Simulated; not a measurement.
Co$_{2}$Ge (Pnma) at 2 levels of theory

One geometry, relaxed with PBE; plane waves with PAW potentials, scalar-relativistic. Collinear spin, ending at 5.0 μB a primitive cell. Gaps are the least over mesh and band path; pressure is positive in compression.

```cif
data_structure
_symmetry_space_group_name_H-M 'Pnma'
_symmetry_Int_Tables_number 62
_cell_length_a 5.0410
_cell_length_b 3.8333
_cell_length_c 7.2179
_cell_angle_alpha 90.000
_cell_angle_beta 90.000
_cell_angle_gamma 90.000
_cell_volume 139.48
loop_
_atom_site_label
_atom_site_type_symbol
_atom_site_symmetry_multiplicity
_atom_site_Wyckoff_symbol
_atom_site_fract_x
_atom_site_fract_y
_atom_site_fract_z
_atom_site_occupancy
Co1 Co 4 c 0.82594 0.25000 0.93754 1
Co2 Co 4 c 0.46312 0.25000 0.22131 1
Ge1 Ge 4 c 0.79653 0.25000 0.60620 1
```

| level | cutoff (eV) | k mesh | gap (eV) | pressure (GPa) | largest moment (μB) |
| --- | --- | --- | --- | --- | --- |
| PBE | 420 | 8×10×6 | 0 | 0.0 | 0.82 |

**Question.** What comes out on the same cell with LDA?

**Answer.**
```json
{"level": "LDA", "cutoff (eV)": "420", "k mesh": "8×10×6", "gap (eV)": "0", "pressure (GPa)": "-15.9", "largest moment (μB)": "0.53"}
```

It was relaxed from a Materials Project cell.

Cost: 3 of the runs behind this (inputs of 12 atoms) took 2.1 to 4.3 min of wall time each, on 4 threads of Intel Xeon 6975P-C (Granite Rapids). Of these: LDA single point, 2.8 min; PBE cell relaxation, 4.3 min. Each time covers all that its run computed. The hosts were shared with other jobs. The program was a development build.
